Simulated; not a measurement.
## MgRh: pressure and energy above lowest point against volume scale

Results calculated with an electronic-structure code, not measured. Free energy against uniform scaling of the volume at fixed shape and fractions; periodic cell, basis, potentials, k mesh and filling as listed.

The cell before it is scaled or strained (space group Pm-3m, No. 221):
```
MgRh
1.0
      3.0992     0.0000     0.0000
      0.0000     3.0992     0.0000
      0.0000     0.0000     3.0992
Mg Rh
1 1
Direct
  0.00000 0.00000 0.00000
  0.50000 0.50000 0.50000
```

Settings of every row: functional PBE; dispersion none; potentials PAW; wave cutoff 500 eV; density cutoff 2000 eV; k mesh 7x7x7; k shift 0x0x0; occupations gaussian; smearing width 0.1 eV; spin none.

Limits: coarse k mesh, up to 40 meV an atom off.

```
row  volume scale  V (Å³/atom)  pressure (GPa)  energy above lowest point (meV/atom)
  1          0.88       13.098            24.4                                 139.7
  2          0.92       13.693           15.56                                    66
  3          0.96       14.289            8.47                                  21.9
  4             1       14.884               ?                                     ?
  5          1.04       15.479           -1.84                                     0
  6          1.08       16.075           -5.54                                    14
  7          1.12        16.67           -8.53                                  40.3
```

Question: what pressure and energy above lowest point should row 4 give?

Worked fit of pressure. Take u = (V_r/V)^(2/3) − 1 with V_r = 14.884 Å³ an atom, which is twice the finite (Eulerian) strain; such expansions in the strain, on which the Birch-Murnaghan equation of state is built, carry the rest volume and the bulk modulus. The shown rows have u = 0.08895, 0.05718, 0.02757, -0.02579, -0.05002, -0.07277. Least squares give pressure = 2.76 + 191.67 × u + 537.1 × u² + 482 × u³ GPa; a parabola predicts inner rows, each left out in turn, worse (root mean square 0.086 against 0.013 GPa). The rows lie off it by 0.00, -0.01, 0.01, -0.01, 0.00, 0.00. The pressure vanishes at u = -0.0150, or V = 15.23 Å³ an atom, and there the bulk modulus at fixed shape and fractions is B = −V dP/dV = (2/3)(1 + u) dP/du = 115 GPa. The withheld row has u = 0, so the fit gives 2.76 + 191.67 × (0) + 537.1 × (0)² + 482 × (0)³ = 2.76 GPa.

The calculation gave 2.76 GPa. The fit meets it to the printed digit.

Worked fit of energy above lowest point. Take u = (V_r/V)^(2/3) − 1 with V_r = 14.884 Å³ an atom, which is twice the finite (Eulerian) strain; such expansions in the strain, on which the Birch-Murnaghan equation of state is built, carry the rest volume and the bulk modulus. The shown rows have u = 0.08895, 0.05718, 0.02757, -0.02579, -0.05002, -0.07277. Least squares give energy above lowest point = 1.43 + 383.6 × u + 12859 × u² + 3395 × u³ meV/atom; a parabola predicts inner rows, each left out in turn, worse (root mean square 0.61 against 0.081 meV/atom). All shown rows lie on it to the printed digit. Its lowest point lies at u = -0.0150, or V = 15.23 Å³ an atom, and the curvature there gives the bulk modulus at fixed shape and fractions, B = (4/9)(1 + u)² E″(u)/V = 115 GPa. The withheld row has u = 0, so the fit gives 1.43 + 383.6 × (0) + 12859 × (0)² + 3395 × (0)³ = 1.4 meV/atom.

The calculation gave 1.4 meV/atom. The fit meets it to the printed digit.

Run times: 7 timed runs behind this (inputs of 2 atoms) needed 1 to 1.2 s of wall time each (median 1.1 s), on one thread of Arm Neoverse N1. The hosts were shared, so the times are rough. The program was a development build.
